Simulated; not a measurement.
## BiAsO4: do the settings matter for the field gradients?

Cell: a structure deposited in the COD.

Space group P2_1/c (No. 14); a = 6.7320, b = 7.1590, c = 8.3017 Å, β = 126.78°.

```csv
site,Wyckoff,site symmetry,x,y,z
Bi,4e,1,0.8025,0.1337,0.7184
As,4e,1,0.3135,0.1625,0.7011
O9,4e,1,0.1661,0.0011,0.7382
O13,4e,1,0.1321,0.3536,0.6130
O17,4e,1,0.3587,0.1025,0.5269
O21,4e,1,0.6109,0.2074,0.8910
```

One atom of each set is listed.

Reference run. Computed with an electronic-structure code: DFT, PBE, plane waves and PAW, scalar-relativistic, 420 eV cutoff, Γ-centred 4×3×4 k-points, Fermi–Dirac smearing 0.02 eV.

Problem. The input is changed as follows: `hamiltonian.xc`: pbe → rpbe. What happens to V_zz (10²¹ V/m²) and η?

Solution. 

```tsv
site	V_zz reference	η reference	V_zz changed	η changed
Bi	3.41	0.65	3.50	0.70
As	5.38	0.95	5.44	0.95
O9	12.66	0.41	12.76	0.41
O13	11.32	0.62	11.41	0.63
O17	10.46	0.61	10.53	0.62
O21	12.04	0.55	12.11	0.56
```

The largest change of V_zz is on O9, from 12.66 to 12.76. In per cent, |V_zz| changes by +3 on Bi, +1 on As, +1 on O (all sites that start above 0.5). Its pressure is 12 GPa, against 8 GPa in the reference run. SCF iterations: 8 and 9.

On the reference run: The calculated pressure of 8 GPa (PBE) comes partly from the unrelaxed atoms: it is 4.5 GPa once they are relaxed in the same cell. The largest force is 1.0 eV/Å, so the atoms aren't at the calculated equilibrium and relaxing them would move these values. Spin–orbit coupling is left out, which by the program's warning shifts gradients at and beside heavy atoms such as Bi by some per cent, and by up to a factor of two.

Time and hardware: 3 timed runs behind this (inputs of 24 atoms) needed 71 s to 5.3 min of wall time each, on one thread of Arm Neoverse V2. Launch command: `dft run input.yaml --threads 1 --pin off --max-ram 3072MiB --backend cpu --events-out ev --progress --plain --runs-dir out`. The hosts were shared, and the program was a development build.
